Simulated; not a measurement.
# BaAg2GeS4: a relaxation, part 2 of 3

Aim: relax the cell and atoms of BaAg2GeS4.

DFT PBE, scalar-relativistic, plane waves, PAW. The steps go on from the part before.

## Step 3: Relaxing cell and atoms

File input.yaml:

```yaml
crystal:
  lattice:
    - [-3.414, 3.414, 4.0085]
    - [3.414, -3.414, 4.0085]
    - [3.414, 3.414, -4.0085]
  atoms:
    - { symbol: Ba, position: [0.0, 0.0, 0.0] }
    - { symbol: Ag, position: [0.75, 0.25, 0.5] }
    - { symbol: Ag, position: [0.25, 0.75, 0.5] }
    - { symbol: Ge, position: [0.5, 0.5, 0.0] }
    - { symbol: S, position: [0.5323, 0.5323, 0.3766] }
    - { symbol: S, position: [0.4677, 0.8443, 0.0] }
    - { symbol: S, position: [0.1557, 0.1557, 0.6234] }
    - { symbol: S, position: [0.8443, 0.4677, 0.0] }
basis:
  ecutwfc: 420
kpoints:
  mp_grid: { grid: [8, 8, 8] }
hamiltonian:
  xc: pbe
scf:
  occupations: { method: gaussian, width: 0.02 }
output:
  forces: true
  stress: true
  eigenvalues: true
relax:
  adjacent_minimum: "off"
  f_tol: 0.005
  max_steps: 80
  cell: { stress_tol: 0.05 }
```

The run is started by

```console
$ dft run input.yaml --threads 4 --pin off --max-ram 9216MiB --backend cpu --events-out ev --progress --plain --runs-dir out
```

What it wrote:

```text
Warning: RAYON_NUM_THREADS=4 ignored (pool sized by the plan → 4); use --threads N
Engine: dft, x86_64-unknown-linux-gnu
Pseudopotentials: kind: paw
Pseudopotential: Ba, paw, valence charge 10, recommended cutoff 420 eV (normal), Ba.paw
Pseudopotential: Ag, paw, valence charge 19, recommended cutoff 420 eV (normal), Ag.paw
Pseudopotential: Ge, paw, valence charge 14, recommended cutoff 420 eV (normal), Ge.paw
Pseudopotential: S, paw, valence charge 6, recommended cutoff 420 eV (normal), S.paw
Functional definition: PBE
  parameter kappa = 0.804
  parameter beta = 0.06672455060314922
  exchange = pbe_x(kappa = kappa, mu = beta*pi^2/3)
  correlation = pbe_c(beta = beta)
Crystal: 8 atoms, lattice volume = 186.883 Å³
Basis set: ecut = 420 eV, 3657 PW (Γ), exchange–correlation on 90×90×90 points (8 copies of the dense FFT grid, shifted against one another)
Bands: 52, of which v1, the nominal top of the filled ones, is band 43 counted from 1 (42 counted from 0)
Symmetry: 8 space group operations
Space group: I-42m (ITA 121), of the structure as read, at distance tolerance 5.7e-5 Å
k-points: 59 of 512 (time reversal used)
Non-local potential: Ba, projectors of the file, l = 0: 3, l = 1: 2, l = 2: 2, l = 3: 2
Non-local potential: Ag, projectors of the file, l = 0: 3, l = 1: 2, l = 2: 2, l = 3: 1
Non-local potential: Ge, projectors of the file, l = 0: 2, l = 1: 2, l = 2: 3, l = 3: 1
Non-local potential: S, projectors of the file, l = 0: 2, l = 1: 2, l = 2: 2
PAW form: soft (Blöchl's): semilocal exchange-correlation on the pseudo side does not see the compensation charge
PAW one-centre angular grid: Ba, 194 points (default); XC on 64 Gauss nodes
PAW one-centre angular grid: Ag, 590 points (default); XC on 64 Gauss nodes
PAW one-centre angular grid: Ge, 590 points (default); XC on 64 Gauss nodes
PAW one-centre angular grid: S, 110 points (default); XC on 64 Gauss nodes
Initial density: superposition of atomic densities (neutral atoms: chi_scale 0, normalization atom), corrected by the library's trained network
Initial wavefunctions: pseudopotential atomic-orbital guess
Functional: x = pbe(κ = 0.804, μ = 0.2195149727645171), c = pbe(β = 0.06672455060314922)
SCF iter   1: F=—  HF=-29040.103142 eV  |F-HF|=—  |Δ(HF+E_count)|=         —  Δρ=1.11e-3  dr2=1.23e-3  ethr=1.77e-3  ⟨swp⟩=8.2  Hψ=13155  notcnv=0  defer=6
preconditioner: auto → Resta (q_TF=auto, 2.397 Å⁻¹)  ε∞=5.8  [insulator: Δε(μ)=0.583 eV  Ē_g=9.440 eV  σ=0.020 eV  W_gap=1.00  n_scr=42 (ndim 8)  ℏωp=20.7 eV  f_vac=0.000  D(μ)=0.00/eV (n_scr^D=0)  ε∞_Penn≈5.8]
SCF iter   2: F=—  HF=-29040.104969 eV  |F-HF|=—  |Δ(HF+E_count)|=   1.83e-3  Δρ=6.51e-4  dr2=5.42e-4  ethr=1.43e-6  ⟨swp⟩=3.1  Hψ=7903  notcnv=0  defer=186
SCF iter   3: F=—  HF=-29040.105545 eV  |F-HF|=—  |Δ(HF+E_count)|=   5.77e-4  Δρ=3.03e-4  dr2=1.39e-4  ethr=6.30e-7  ⟨swp⟩=2.2  Hψ=4810  notcnv=0  defer=186
SCF iter   4: F=—  HF=-29040.105707 eV  |F-HF|=—  |Δ(HF+E_count)|=   1.61e-4  Δρ=1.03e-4  dr2=2.19e-5  ethr=1.62e-7  ⟨swp⟩=2.0  Hψ=5201  notcnv=0  defer=186
SCF iter   5: F=—  HF=-29040.105792 eV  |F-HF|=—  |Δ(HF+E_count)|=   8.49e-5  Δρ=3.38e-5  dr2=2.64e-6  ethr=2.54e-8  ⟨swp⟩=2.0  Hψ=5303  notcnv=0  defer=186
SCF iter   6: F=—  HF=-29040.105792 eV  |F-HF|=—  |Δ(HF+E_count)|=   5.34e-7  Δρ=8.27e-6  dr2=2.77e-7  ethr=3.07e-9  ⟨swp⟩=2.0  Hψ=5313  notcnv=0  defer=186
SCF iter   7: F=-29040.105792 eV  HF=-29040.105792 eV  |F-HF|=2.40e-8  |Δ(HF+E_count)|=   3.52e-8  Δρ=3.58e-6  dr2=3.99e-8  ethr=1.16e-10  ⟨swp⟩=10.2  Hψ=14416  notcnv=0
SCF 1 converged in 7 iterations: F = -29040.105792 eV  dr2 = 3.99e-8
relax step   1: F+E_penalty+E_count = -29040.10579207 eV  Δ(F+E_penalty+E_count) = +0.000e0 eV  max|allowed force component| = 2.493e-1 eV/Å  Δτ_max = 0.0000 Å  P = +2.223 GPa  Ω = 186.883 Å³  (7 SCF iters, dr2 threshold 1.00e-7 eV, accepted)
Crystal: 8 atoms, lattice volume = 193.243 Å³
Basis set: ecut = 420 eV, 3817 PW (Γ), exchange–correlation on 90×90×90 points (8 copies of the dense FFT grid, shifted against one another)
Initial density: handed on by an earlier stage of this run
Initial wavefunctions: those handed on with the density
iter 1 solved again at ethr=1.34e-5 eV; its pass at ethr=3.10e-3 eV (dr2=1.15e-2 eV) is discarded
SCF iter   1: F=—  HF=-29040.164791 eV  |F-HF|=—  |Δ(HF+E_count)|=         —  Δρ=1.78e-3  dr2=1.22e-2  ethr=1.34e-5  ⟨swp⟩=3.3  Hψ=17159  notcnv=0
preconditioner: auto → Resta (q_TF=auto, 2.384 Å⁻¹)  ε∞=5.7  [insulator: Δε(μ)=0.547 eV  Ē_g=9.343 eV  σ=0.020 eV  W_gap=1.00  n_scr=42 (ndim 8)  ℏωp=20.3 eV  f_vac=0.002  D(μ)=0.00/eV (n_scr^D=0)  ε∞_Penn≈5.7]
SCF iter   2: F=—  HF=-29040.162109 eV  |F-HF|=—  |Δ(HF+E_count)|=   2.68e-3  Δρ=8.92e-4  dr2=3.60e-3  ethr=1.34e-5  ⟨swp⟩=3.0  Hψ=4708  notcnv=0
SCF iter   3: F=—  HF=-29040.161151 eV  |F-HF|=—  |Δ(HF+E_count)|=   9.58e-4  Δρ=4.17e-4  dr2=9.37e-4  ethr=4.19e-6  ⟨swp⟩=3.3  Hψ=6250  notcnv=0
SCF iter   4: F=—  HF=-29040.160886 eV  |F-HF|=—  |Δ(HF+E_count)|=   2.64e-4  Δρ=1.32e-4  dr2=5.01e-5  ethr=1.09e-6  ⟨swp⟩=2.5  Hψ=5147  notcnv=0
SCF iter   5: F=—  HF=-29040.160954 eV  |F-HF|=—  |Δ(HF+E_count)|=   6.75e-5  Δρ=3.88e-5  dr2=2.81e-6  ethr=5.83e-8  ⟨swp⟩=2.1  Hψ=5754  notcnv=0
SCF iter   6: F=-29040.160955 eV  HF=-29040.160955 eV  |F-HF|=5.34e-7  |Δ(HF+E_count)|=   1.53e-6  Δρ=1.48e-5  dr2=3.65e-7  ethr=9.30e-10  ⟨swp⟩=8.7  Hψ=14691  notcnv=0
SCF 2 converged in 6 iterations: F = -29040.160955 eV  dr2 = 3.65e-7
relax step   2: F+E_penalty+E_count = -29040.16095470 eV  Δ(F+E_penalty+E_count) = -5.516e-2 eV  max|allowed force component| = 8.723e-2 eV/Å  Δτ_max = 0.0046 Å  P = +0.249 GPa  Ω = 193.243 Å³  energy of the carried Pulay correction = -9.109e-4 eV  (6 SCF iters, dr2 threshold 8.00e-7 eV, accepted)
Crystal: 8 atoms, lattice volume = 193.780 Å³
Basis set: ecut = 420 eV, 3833 PW (Γ), exchange–correlation on 90×90×90 points (8 copies of the dense FFT grid, shifted against one another)
iter 1 solved again at ethr=8.11e-7 eV; its pass at ethr=3.10e-3 eV (dr2=6.98e-4 eV) is discarded
SCF iter   1: F=—  HF=-29040.165186 eV  |F-HF|=—  |Δ(HF+E_count)|=         —  Δρ=5.39e-4  dr2=6.86e-4  ethr=8.11e-7  ⟨swp⟩=3.1  Hψ=16439  notcnv=0
preconditioner: auto → Resta (q_TF=auto, 2.383 Å⁻¹)  ε∞=5.8  [insulator: Δε(μ)=0.522 eV  Ē_g=9.297 eV  σ=0.020 eV  W_gap=1.00  n_scr=42 (ndim 8)  ℏωp=20.3 eV  f_vac=0.002  D(μ)=0.00/eV (n_scr^D=0)  ε∞_Penn≈5.8]
SCF iter   2: F=—  HF=-29040.165094 eV  |F-HF|=—  |Δ(HF+E_count)|=   9.27e-5  Δρ=3.00e-4  dr2=2.14e-4  ethr=7.98e-7  ⟨swp⟩=1.0  Hψ=3112  notcnv=0
SCF iter   3: F=—  HF=-29040.165122 eV  |F-HF|=—  |Δ(HF+E_count)|=   2.80e-5  Δρ=5.78e-5  dr2=8.14e-6  ethr=2.49e-7  ⟨swp⟩=2.2  Hψ=4951  notcnv=0
SCF iter   4: F=—  HF=-29040.165123 eV  |F-HF|=—  |Δ(HF+E_count)|=   9.89e-7  Δρ=3.36e-5  dr2=2.19e-6  ethr=9.47e-9  ⟨swp⟩=2.0  Hψ=5461  notcnv=0
SCF iter   5: F=-29040.165122 eV  HF=-29040.165122 eV  |F-HF|=3.81e-8  |Δ(HF+E_count)|=   7.43e-7  Δρ=9.21e-6  dr2=2.24e-7  ethr=6.58e-10  ⟨swp⟩=6.0  Hψ=15248  notcnv=0
SCF 3 converged in 5 iterations: F = -29040.165122 eV  dr2 = 2.24e-7
relax step   3: F+E_penalty+E_count = -29040.16512195 eV  Δ(F+E_penalty+E_count) = -4.167e-3 eV  max|allowed force component| = 3.435e-3 eV/Å  Δτ_max = 0.0096 Å  P = -0.014 GPa  Ω = 193.780 Å³  energy of the carried Pulay correction = -9.863e-4 eV  (5 SCF iters, dr2 threshold 5.66e-7 eV, accepted)
Crystal: 8 atoms, lattice volume = 194.002 Å³
Basis set: ecut = 420 eV, 3809 PW (Γ), exchange–correlation on 90×90×90 points (8 copies of the dense FFT grid, shifted against one another)
iter 1 solved again at ethr=1.81e-7 eV; its pass at ethr=3.10e-3 eV (dr2=1.55e-4 eV) is discarded
SCF iter   1: F=—  HF=-29040.165540 eV  |F-HF|=—  |Δ(HF+E_count)|=         —  Δρ=2.20e-4  dr2=1.30e-4  ethr=1.81e-7  ⟨swp⟩=3.1  Hψ=15786  notcnv=0
preconditioner: auto → Resta (q_TF=auto, 2.382 Å⁻¹)  ε∞=5.8  [insulator: Δε(μ)=0.535 eV  Ē_g=9.295 eV  σ=0.020 eV  W_gap=1.00  n_scr=42 (ndim 8)  ℏωp=20.3 eV  f_vac=0.002  D(μ)=0.00/eV (n_scr^D=0)  ε∞_Penn≈5.8]
SCF iter   2: F=—  HF=-29040.165531 eV  |F-HF|=—  |Δ(HF+E_count)|=   8.74e-6  Δρ=1.34e-4  dr2=5.31e-5  ethr=1.51e-7  ⟨swp⟩=1.0  Hψ=3070  notcnv=0
SCF iter   3: F=—  HF=-29040.165482 eV  |F-HF|=—  |Δ(HF+E_count)|=   4.91e-5  Δρ=3.34e-5  dr2=1.92e-6  ethr=6.17e-8  ⟨swp⟩=2.1  Hψ=5344  notcnv=0
SCF iter   4: F=—  HF=-29040.165575 eV  |F-HF|=—  |Δ(HF+E_count)|=   9.31e-5  Δρ=1.39e-5  dr2=3.76e-7  ethr=2.23e-9  ⟨swp⟩=2.0  Hψ=5594  notcnv=0
SCF iter   5: F=—  HF=-29040.165575 eV  |F-HF|=—  |Δ(HF+E_count)|=   1.22e-7  Δρ=3.27e-6  dr2=3.46e-8  ethr=4.38e-10  ⟨swp⟩=2.0  Hψ=5583  notcnv=0
SCF iter   6: F=-29040.165575 eV  HF=-29040.165575 eV  |F-HF|=7.28e-11  |Δ(HF+E_count)|=   1.56e-8  Δρ=1.01e-6  dr2=2.92e-9  ethr=3.40e-11  ⟨swp⟩=7.2  Hψ=13023  notcnv=0
SCF 4 converged in 6 iterations: F = -29040.165575 eV  dr2 = 2.92e-9
relax step   4: F+E_penalty+E_count = -29040.16557502 eV  Δ(F+E_penalty+E_count) = -4.531e-4 eV  max|allowed force component| = 7.209e-3 eV/Å  Δτ_max = 0.0026 Å  P = -0.038 GPa  Ω = 194.002 Å³  energy of the carried Pulay correction = -1.017e-3 eV  (6 SCF iters, dr2 threshold 2.92e-8 eV, accepted)
Crystal: 8 atoms, lattice volume = 194.022 Å³
iter 1 solved again at ethr=1.29e-7 eV; its pass at ethr=3.10e-3 eV (dr2=1.11e-4 eV) is discarded
SCF iter   1: F=—  HF=-29040.165690 eV  |F-HF|=—  |Δ(HF+E_count)|=         —  Δρ=2.07e-4  dr2=9.77e-5  ethr=1.29e-7  ⟨swp⟩=3.0  Hψ=15537  notcnv=0
preconditioner: auto → Resta (q_TF=auto, 2.382 Å⁻¹)  ε∞=5.8  [insulator: Δε(μ)=0.553 eV  Ē_g=9.298 eV  σ=0.020 eV  W_gap=1.00  n_scr=50 (ndim 8)  ℏωp=20.3 eV  f_vac=0.002  D(μ)=0.00/eV (n_scr^D=0)  ε∞_Penn≈5.8]
SCF iter   2: F=—  HF=-29040.165646 eV  |F-HF|=—  |Δ(HF+E_count)|=   4.35e-5  Δρ=1.23e-4  dr2=3.75e-5  ethr=1.14e-7  ⟨swp⟩=1.1  Hψ=3075  notcnv=0
SCF iter   3: F=—  HF=-29040.165624 eV  |F-HF|=—  |Δ(HF+E_count)|=   2.17e-5  Δρ=3.41e-5  dr2=1.99e-6  ethr=4.36e-8  ⟨swp⟩=2.1  Hψ=5367  notcnv=0
SCF iter   4: F=—  HF=-29040.165722 eV  |F-HF|=—  |Δ(HF+E_count)|=   9.79e-5  Δρ=1.20e-5  dr2=2.70e-7  ethr=2.31e-9  ⟨swp⟩=2.0  Hψ=5569  notcnv=0
SCF iter   5: F=—  HF=-29040.165723 eV  |F-HF|=—  |Δ(HF+E_count)|=   1.22e-7  Δρ=3.36e-6  dr2=2.64e-8  ethr=3.14e-10  ⟨swp⟩=2.0  Hψ=5580  notcnv=0
SCF iter   6: F=-29040.165723 eV  HF=-29040.165723 eV  |F-HF|=6.18e-10  |Δ(HF+E_count)|=   8.27e-9  Δρ=7.55e-7  dr2=1.66e-9  ethr=1.20e-11  ⟨swp⟩=6.9  Hψ=12477  notcnv=0
SCF 5 converged in 6 iterations: F = -29040.165723 eV  dr2 = 1.66e-9
relax step   5: F+E_penalty+E_count = -29040.16572253 eV  Δ(F+E_penalty+E_count) = -1.475e-4 eV  max|allowed force component| = 2.177e-3 eV/Å  Δτ_max = 0.0035 Å  P = +0.005 GPa  Ω = 194.022 Å³  energy of the carried Pulay correction = -1.020e-3 eV  (6 SCF iters, dr2 threshold 1.03e-8 eV, accepted)
Initial wavefunctions: pseudopotential atomic-orbital guess (no wavefunctions were taken with the density)
iter 1 solved again at ethr=6.70e-7 eV; its pass at ethr=3.10e-3 eV (dr2=5.76e-4 eV) is discarded
SCF iter   1: F=—  HF=-29040.159258 eV  |F-HF|=—  |Δ(HF+E_count)|=         —  Δρ=4.67e-4  dr2=1.05e-5  ethr=6.70e-7  ⟨swp⟩=3.2  Hψ=21744  notcnv=0
preconditioner: auto → Resta (q_TF=auto, 2.382 Å⁻¹)  ε∞=5.8  [insulator: Δε(μ)=0.554 eV  Ē_g=9.299 eV  σ=0.020 eV  W_gap=1.00  n_scr=50 (ndim 8)  ℏωp=20.3 eV  f_vac=0.002  D(μ)=0.00/eV (n_scr^D=0)  ε∞_Penn≈5.8]
SCF iter   2: F=—  HF=-29040.164692 eV  |F-HF|=—  |Δ(HF+E_count)|=   5.43e-3  Δρ=2.36e-4  dr2=2.54e-6  ethr=1.22e-8  ⟨swp⟩=2.2  Hψ=5615  notcnv=0
SCF iter   3: F=—  HF=-29040.166642 eV  |F-HF|=—  |Δ(HF+E_count)|=   1.95e-3  Δρ=1.94e-5  dr2=5.20e-8  ethr=2.95e-9  ⟨swp⟩=2.0  Hψ=4793  notcnv=0
SCF iter   4: F=—  HF=-29040.166654 eV  |F-HF|=—  |Δ(HF+E_count)|=   1.20e-5  Δρ=2.01e-6  dr2=5.12e-9  ethr=6.05e-11  ⟨swp⟩=2.0  Hψ=5594  notcnv=0
SCF iter   5: F=—  HF=-29040.166654 eV  |F-HF|=—  |Δ(HF+E_count)|=   3.83e-8  Δρ=7.92e-7  dr2=1.46e-9  ethr=5.95e-12  ⟨swp⟩=2.0  Hψ=5114  notcnv=0
SCF iter   6: F=—  HF=-29040.166654 eV  |F-HF|=—  |Δ(HF+E_count)|=   3.71e-9  Δρ=3.94e-7  dr2=5.13e-10  ethr=1.69e-12  ⟨swp⟩=2.0  Hψ=5261  notcnv=0
SCF iter   7: F=—  HF=-29040.166654 eV  |F-HF|=—  |Δ(HF+E_count)|=  7.49e-10  Δρ=1.52e-7  dr2=8.92e-11  ethr=1.00e-12  ⟨swp⟩=2.1  Hψ=4407  notcnv=0
SCF iter   8: F=-29040.166654 eV  HF=-29040.166654 eV  |F-HF|=7.28e-12  |Δ(HF+E_count)|=  2.91e-11  Δρ=5.75e-8  dr2=1.20e-11  ethr=1.00e-12  ⟨swp⟩=4.1  Hψ=10917  notcnv=0
SCF 6 converged in 8 iterations: F = -29040.166654 eV  dr2 = 1.20e-11
relax step   6: F+E_penalty+E_count = -29040.16665401 eV  Δ(F+E_penalty+E_count) = -9.315e-4 eV  max|allowed force component| = 2.093e-3 eV/Å  Δτ_max = 0.0000 Å  P = +0.003 GPa  Ω = 194.022 Å³  stress off target by 8.80e-3 GPa  SCF on the basis re-selected at this cell (its energy is not comparable with the rows above)  (8 SCF iters)
basis re-selected at this cell: Δ(F+E_penalty+E_count) = -9.315e-4 eV, ΔP = -0.003 GPa vs the last step (what re-selecting the basis moved, of the pressure what is left beyond the Pulay correction that the steps carried, after the strain that the cell walked since its last selection, with what the two solves' SCF thresholds leave and, on support functions, any second-order correction that the steps lacked; it is no measure of the basis error at this ecutwfc). This SCF's stress stands 8.80e-3 GPa from its target on what of the cell is left free (relax.cell.stress_tol is 5.00e-2 GPa) and its largest allowed force component is 2.09e-3 eV/Å (relax.f_tol is 5.00e-3 eV/Å): within both
SCF converged after 8 iterations
Free energy (F): -29040.166654 eV
Harris-Foulkes:  -29040.166654 eV  (|F-HF|=7.28e-12)
Internal energy: -29040.166654 eV  (E = F + TS)
E sigma→0 (E₀):  -29040.166654 eV
Fermi energy:    8.362055 eV
--- Per-component energies (eV) ---
  E_band       = -971.783516
  E_kinetic    = 1760.952361
  E_local      = -10444.383765  (includes V_loc(G=0)·N_el)
  E_nonlocal   = 754.946123
  E_hartree    = 4586.725758
  E_xc         = -1000.042175
  E_vxc        = -1017.294550  (∫ρ·V_xc dr)
  E_paw        = -17456.069875  (= ΣΔE_a)
  E_vpaw       = -1199.456250  (= ΣTr[D̂ρ^β])
  E_aug_tail   = 0.000938  (compensation charges beyond the density's cutoff)
  E_ewald      = -7242.296018
  E_smearing   = -0.000000  (= −TS)
  E_closure    = -0.000000  (closes the sum)
  Σ components = -29040.166654   (vs F -29040.166654, Δ=0.00e0)
--- Forces (eV/Å), atoms counted from 1 ---
  atom   1  Ba    -0.00000000     0.00000000     0.00000000
  atom   2  Ag     0.00000000    -0.00000000    -0.00000000
  atom   3  Ag     0.00000000     0.00000000     0.00000000
  atom   4  Ge     0.00000000     0.00000000    -0.00000000
  atom   5  S      0.00106186     0.00106186    -0.00209344
  atom   6  S      0.00106186    -0.00106186     0.00209344
  atom   7  S     -0.00106186    -0.00106186    -0.00209344
  atom   8  S     -0.00106186     0.00106186     0.00209344
  max |Σ_I F_I| component: 1.99e-17 eV/Å
--- Stress (GPa, compression-positive) ---
       -0.000347       0.000000       0.000000
        0.000000      -0.000347       0.000000
        0.000000      -0.000000       0.008804
  P = ⅓ Tr σ = 0.0027 GPa (0.027 kbar)
--- Band table (eV; the first three rows and the last of 59) ---
  k-point 0: bands = ["-83.0567", "-83.0567", "-46.5795", "-46.5790", "-46.5579", "-46.5579", "-46.5579", "-46.5579", "-19.5388", "-17.3210", "-17.3210", "-17.3110", "-17.2771", "-17.2665", "-6.1777", "-4.9074", "-4.9072", "-4.9072", "-4.3835", "-4.3835", "-4.3543", "-0.1108", "2.6216", "2.9833", "2.9833", "3.1617", "3.4144", "4.1097", "4.1108", "4.1108", "4.2731", "4.3511", "4.3511", "4.4179", "5.2059", "5.3150", "5.8934", "5.9433", "5.9433", "6.6021", "6.7341", "6.7341", "7.0432", "8.6388", "10.9478", "11.0139", "11.7620", "12.2574", "12.2574", "12.4206", "12.8262", "12.9456"]
  k-point 1: bands = ["-83.0567", "-83.0567", "-46.5795", "-46.5790", "-46.5579", "-46.5579", "-46.5579", "-46.5579", "-19.5387", "-17.3210", "-17.3209", "-17.3110", "-17.2771", "-17.2665", "-6.1663", "-5.0215", "-4.9109", "-4.7900", "-4.5195", "-4.3953", "-4.2316", "-0.0772", "2.6835", "2.7812", "3.0429", "3.1882", "3.6400", "3.9439", "4.0780", "4.2414", "4.3014", "4.3708", "4.4074", "4.4765", "5.2166", "5.2755", "5.6761", "5.7899", "5.9961", "6.3599", "6.6694", "6.8821", "7.0418", "9.0874", "10.6720", "10.8964", "11.5074", "12.1537", "12.2483", "12.6915", "12.7635", "13.0099"]
  k-point 2: bands = ["-83.0567", "-83.0567", "-46.5795", "-46.5790", "-46.5579", "-46.5579", "-46.5579", "-46.5579", "-19.5385", "-17.3210", "-17.3209", "-17.3110", "-17.2771", "-17.2665", "-6.1205", "-5.0890", "-4.9538", "-4.9203", "-4.4226", "-4.4103", "-4.1417", "0.0074", "2.5539", "2.8425", "3.1359", "3.2623", "3.7807", "3.8333", "3.9679", "4.1612", "4.4155", "4.4576", "4.5023", "4.7317", "5.1045", "5.3401", "5.4333", "5.6987", "5.8036", "6.1421", "6.5326", "6.8412", "7.2767", "9.7517", "10.4285", "10.7080", "11.3320", "11.7399", "11.9178", "12.4797", "12.8173", "12.8489"]
  k-point 58: bands = ["-83.0567", "-83.0567", "-46.5795", "-46.5790", "-46.5580", "-46.5580", "-46.5578", "-46.5578", "-19.5375", "-17.3209", "-17.3209", "-17.3110", "-17.2771", "-17.2665", "-5.8427", "-5.4922", "-5.2682", "-5.2682", "-4.0262", "-4.0262", "-4.0220", "-0.1105", "2.9101", "3.2904", "3.4959", "3.4959", "3.6296", "3.6762", "4.3035", "4.3035", "4.4090", "4.4094", "4.4357", "4.5461", "4.5461", "4.7786", "5.2899", "5.2899", "5.5928", "5.6006", "6.7234", "6.7234", "8.0853", "9.3036", "11.0996", "11.2000", "11.2000", "11.6981", "11.7231", "11.7890", "12.6454", "12.6454"]
--- Relaxed structure (5 steps of the walk, 5 accepted, 1 SCFs on fresh bases) ---
  F+E_penalty+E_count = -29040.16665401 eV   max|allowed force component| = 2.093e-3 eV/Å   (the final SCF, on the basis selected at the relaxed cell)
  cell:  # Å, volume = 194.0219 Å³
    - [-3.4229018705507572, 3.4229018705507572, 4.140014246957823]
    - [3.4229018705507572, -3.4229018705507572, 4.140014246957823]
    - [3.4229018705507572, 3.4229018705507572, -4.140014246957823]
  atoms:
    - { symbol: Ba, position: [-2.8376585602840277e-20, -1.0512973358461198e-20, -4.5651453513412643e-20] }
    - { symbol: Ag, position: [0.7500000000000001, 0.24999999999999997, 0.5000000000000001] }
    - { symbol: Ag, position: [0.24999999999999997, 0.7500000000000001, 0.5000000000000001] }
    - { symbol: Ge, position: [0.5, 0.5, -4.565145351341293e-20] }
    - { symbol: S, position: [0.5336840313909872, 0.5336840313909872, 0.3793289147384208] }
    - { symbol: S, position: [0.4663159686090128, 0.8456448833474337, 0.0] }
    - { symbol: S, position: [0.1543551166525665, 0.1543551166525665, 0.6206710852615792] }
    - { symbol: S, position: [0.8456448833474337, 0.4663159686090128, 0.0] }
```

Run time: 60 s. Hardware: 4 threads of Intel Xeon Platinum 8488C (Sapphire Rapids), shared host; peak memory 0.99 GiB.

Step by step:

| step | energy from step 1 (eV/cell) | largest force component (eV/Å) | pressure (GPa) | volume (Å³) |
| --- | --- | --- | --- | --- |
| 1 | 0.0000 | 0.2493 | 2.22 | 186.88 |
| 2 | -0.0552 | 0.0872 | 0.25 | 193.24 |
| 3 | -0.0593 | 0.0034 | -0.01 | 193.78 |
| 4 | -0.0598 | 0.0072 | -0.04 | 194.00 |
| 5 | -0.0599 | 0.0022 | 0.01 | 194.02 |
| 6 | -0.0609 | 0.0021 | 0.00 | 194.02 |

Step 1 is the start. Step 6 repeats the geometry before it on a plane-wave basis chosen anew for that cell, so its energy need not be comparable with the rows above.

Lengths and angles in the start's conventional setting:

|  | before | after | change |
| --- | --- | --- | --- |
| a (Å) | 6.828 | 6.846 | +0.3 % |
| b (Å) | 6.828 | 6.846 | +0.3 % |
| c (Å) | 8.017 | 8.280 | +3.3 % |
| volume (Å³/atom) | 23.36 | 24.25 | +3.8 % |
| shortest distance (Å) | 2.207 | 2.245 | +1.7 % |
| space group (0.01 Å) | I-42m | I-42m | same |

Forces and stress were held to the start's 8 operations: a distortion of lower symmetry was not tested.

(Continued in part 3 of 3.)
